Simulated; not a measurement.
## Epitaxial strain in SrVO3: moduli and critical thickness

Method: DFT PBE, scalar-relativistic, plane waves, PAW. Settings: 420 eV cutoff, 10×10×10 k-mesh, Gaussian smearing of 0.10 eV, collinear spin.

Reference structure (relaxed):

```xyz
5
Lattice="3.8589 0.0000 0.0000 0.0000 3.8589 0.0000 0.0000 0.0000 3.8589" Properties=species:S:1:pos:R:3 pbc="T T T"
Sr    1.9294    1.9294    1.9294
V     0.0000    0.0000    0.0000
O     1.9294    0.0000    0.0000
O     0.0000    1.9294    0.0000
O     0.0000    0.0000    1.9294
```

The a-b plane is strained alike in both directions, as on a substrate, while c and the atoms relax within the symmetry that the strain leaves. Stress is positive in compression; energies are free energies at the smearing used, per atom. In a metal the modulus and the response of c depend on the k mesh and the smearing, and in simple metals such as Al they can be off by tens of per cent.

Starting moments were lost in some runs.

| strain (%) | c (Å) | σ in plane (GPa) | ΔE (meV/atom) |
| --- | --- | --- | --- |
| -6.0 | 4.0680 | 28.94 | 111.00 |
| -4.0 | 3.9853 | 17.32 | 45.84 |
| -2.0 | 3.9180 | 7.72 | 10.67 |
| +0.0 | 3.8589 | 0.01 | 0.00 |
| +2.0 | 3.8083 | -6.33 | 9.41 |
| +4.0 | 3.7563 | -11.10 | 35.17 |
| +6.0 | 3.7199 | -15.38 | 74.00 |

Get the biaxial modulus twice, from the stresses and from the energies of the innermost pair.

From stress: M = −Δσ/Δε = (7.72 − (-6.33)) / 0.040 = 351 GPa. Two in-plane directions each store σε/2, so the energy density is Mε²: M = (mean ΔE)/(V ε²) = 10.04 meV / (11.492 Å³ × 0.020²) × 0.16022 GPa Å³/meV = 350 GPa. The two agree.

How well does Mε², with M from the stresses, predict the outermost points?

90.7 meV predicted against 111.0 computed at -6.0 %; 90.7 meV predicted against 74.0 computed at +6.0 %. Compression costs more than stretching, the usual sign of bonds that stiffen as they shorten.

How does c respond, and up to what thickness can a film with 1 % or 2 % misfit stay coherent on a thick substrate?

c answers with ε_c = −0.71 ε. In an isotropic solid that ratio is 2ν/(1 − ν), so ν = r/(2 + r) = 0.26. A film of thickness h stores Mε²h per area, 35.1 mJ/m² per nm at 1 %. The Matthews–Blakeslee balance for pure edge misfit dislocations, h = b/(8πf(1 + ν)) × (ln(h/b) + 1), with b taken as the in-plane vector a = 3.86 Å, solved by iteration, gives 4.1 nm at f = 1 % and 1.4 nm at 2 %. This is an isotropic estimate in which the moduli cancel; the real Burgers vector, glide system, anisotropy and slow kinetics can shift it by a factor of a few, mostly upward.

Symmetry holds off the tilts and polar distortions that many cubic perovskites undergo.

Wall-clock times with 5 atoms in the input, where recorded: PBE single point, 26 s on one thread of Arm Neoverse N1; PBE cell relaxation (6 runs), 67 s to 3.6 min each on one thread of Arm Neoverse V2. Launch command: `dft run input.yaml --threads 1 --pin off --max-ram 2560MiB --backend cpu --events-out ev --progress --plain --runs-dir out`. Each time covers all that its run computed. The hosts were shared, and the program was a development build.
